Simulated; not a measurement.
The system is BaO2.

```
Ba O
1.0
    -1.90080    1.90080    3.38930
     1.90080   -1.90080    3.38930
     1.90080    1.90080   -3.38930
Ba O
1 2
Direct
  0.00000 0.00000 0.00000
  0.60930 0.60930 0.00000
  0.39070 0.39070 0.00000
```

| Item | Value |
| --- | --- |
| Program | unnamed code |
| Task | relaxation of cell and atoms |
| Functional | RPBE |
| Dispersion | D4 |
| Potentials or basis | built-in PAW |
| Cutoff | 420 eV (not typed: the program's choice for these potentials) |
| k mesh | 10 × 10 × 10 |
| Occupations | fermi-dirac, width 0.05 eV |
| Spin | no spin polarisation |

At the start: volume 16.33 Å³/atom.

Task: How do energy, volume and symmetry change on relaxing?

Result: It ends after 7 steps and the volume is 17.04 Å³/atom (+4.3 %); space group I4/mmm (No. 139, to 0.05 Å).

Step by step:
```csv
step,energy change (eV),largest force (eV/Å),volume (Å³)
1,0.0000,0.3192,48.98
2,-0.0156,0.1111,50.58
3,-0.0163,0.0085,50.93
4,-0.0165,0.0078,50.98
5,-0.0223,0.0116,50.98
6,-0.0220,0.0004,51.11
7,-0.0224,0.0005,51.11
```

Final structure:
```
CELL_PARAMETERS angstrom
-1.91781 1.91781 3.47407
1.91781 -1.91781 3.47407
1.91781 1.91781 -3.47407
ATOMIC_POSITIONS crystal
Ba 0.00000 0.00000 0.00000
O 0.60820 0.60820 0.00000
O 0.39180 0.39180 0.00000
```

Caveat: the plane-wave basis is chosen anew once the cell has moved, so the energies of steps on either side of that aren't comparable; the pressure holds a Pulay correction of +0.4 GPa for the finite cutoff; the PAW data sets come from PBE, with cores solved anew for the run's functional, which leaves a small shift of forces and pressure.

A run of the RPBE+D4 cell relaxation behind this (3 atoms in its input) took 31 s (wall time) on one thread of Intel Xeon at 2.3 GHz, with a peak memory of 0.41 GiB. The command was `dft run input.yaml --threads 1 --pin off --max-ram 3584MiB --backend cpu --events-out ev --progress --plain --runs-dir out`. The host was shared, and the program was a development build.
